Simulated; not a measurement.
Hg₃AsS₄Cl: gradients before and after relaxing the atoms

Start: a refined structure from the COD.

```cif
data_Hg3AsS4Cl
_symmetry_space_group_name_H-M 'P6_3mc'
_symmetry_Int_Tables_number 186
_cell_length_a 7.4310
_cell_length_b 7.4310
_cell_length_c 9.0030
_cell_angle_alpha 90.000
_cell_angle_beta 90.000
_cell_angle_gamma 120.000
loop_
_atom_site_label
_atom_site_type_symbol
_atom_site_symmetry_multiplicity
_atom_site_Wyckoff_symbol
_atom_site_fract_x
_atom_site_fract_y
_atom_site_fract_z
Hg Hg 6 c 0.4959 0.9918 0.2473
As As 2 a 0.0000 0.0000 0.2246
S9 S 6 c 0.2972 0.1486 0.3614
S15 S 2 b 0.3333 0.6667 0.1086
Cl Cl 2 b 0.6667 0.3333 0.0280
```

One atom of each set is listed.

Level of theory: DFT, PBE, plane waves and PAW, scalar-relativistic, 420 eV cutoff, Γ-centred 5×5×3 k-points, Fermi–Dirac smearing 0.02 eV.

The largest force at the start is 0.50 eV/Å. Relaxing the ions at fixed cell moves them by 0.066 Å at most (atom 16, S) and 0.034 Å rms.

```csv
site,moved (Å),first shell before,first shell after,V_zz before (10²¹ V/m²),η before
Hg,0.021,3 S at 2.44–2.51 Å; also 1 Cl at 2.95 Å,3 S at 2.47–2.54 Å; also 1 Cl at 2.94 Å,38.5,0.33
As,0.008,3 S at 2.27 Å,3 S at 2.29 Å,-15.69,0.00
S9,0.039,"1 As at 2.27 Å, 2 Hg at 2.51 Å","1 As at 2.29 Å, 2 Hg at 2.54 Å",9.55,0.73
S15,0.066,3 Hg at 2.44 Å,3 Hg at 2.47 Å,-4.34,0.00
Cl,0.000,6 Hg at 2.95–3.28 Å,6 Hg at 2.94–3.30 Å,1.04,0.00
```

Problem. How do the gradients change?

Solution. 

| site | V_zz after | η after | change of V_zz |
| --- | --- | --- | --- |
| Hg | 36.0 | 0.34 | -2.58 |
| As | -15.08 | 0.00 | +0.61 |
| S9 | 9.37 | 0.61 | -0.18 |
| S15 | -3.44 | 0.00 | +0.90 |
| Cl | 1.20 | 0.00 | +0.16 |

The largest change of V_zz is on Hg, from 38.5 to 36.0. In per cent, |V_zz| changes by -7 on Hg, -4 on As, -21 to -2 on S, +16 on Cl (all sites that start above 0.5).

Spin–orbit coupling is left out, which by the program's warning shifts gradients at and beside heavy atoms such as Hg by some per cent, and by up to a factor of two.

Time and hardware: of two timed runs behind this (inputs of 18 atoms), the shorter took 56 s of wall time and the longer 2.2 min, on one thread of AMD EPYC 7R13 (Zen 3). Launch command: `dft run input.yaml --threads 1 --pin off --max-ram 3072MiB --backend cpu --events-out ev --progress --plain --runs-dir out`. The hosts were shared, and the program was a development build.
